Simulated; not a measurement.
# Questions on the electronic state of TiTe

The cell (4 atoms) is TiTe as a measured crystal structure (space group P6_3/mmc). Source: COD entry 9008920; it may be a high-temperature, high-pressure or metastable form.

```xyz
4
Lattice="3.8340 0.0000 0.0000 -1.9170 3.3203 0.0000 0.0000 0.0000 6.3900" Properties=species:S:1:pos:R:3 pbc="T T T"
Ti    0.0000    0.0000    0.0000
Ti    0.0000    0.0000    3.1950
Te    0.0000    2.2136    1.5975
Te    1.9170    1.1068    4.7925
```

Numbers behind element symbols give the atom's place in this list.

The calculation used DFT, PBE, PAW, plane waves, scalar-relativistic (development build ahead of 0.2.0).

| Setting | Value |
| --- | --- |
| Plane-wave cutoff | 420 eV |
| k-point mesh | 7×7×4 (Γ-centred) |
| Occupations | Fermi–Dirac smearing, 0.1 eV |

Orders that need a larger cell or non-collinear spins weren't tried.

A plain SCF has the search for lower states switched off and ends at the first converged state.

Question: The cell was converged 13 times from various starts and settings. Describe the lowest state found.

Answer: Non-magnetic, no gap on the k-mesh.

Machine: 2 threads of Arm Neoverse V2, with other jobs on the host.

Question: About how long does the run “the moments in brackets, symmetry off, plain SCF [Ti1 0.10, Ti2 0.10 μB]” take there, and how much memory does it need?

Answer: 47 s, 0.61 GiB (18 iterations, 99 k-points after symmetry).
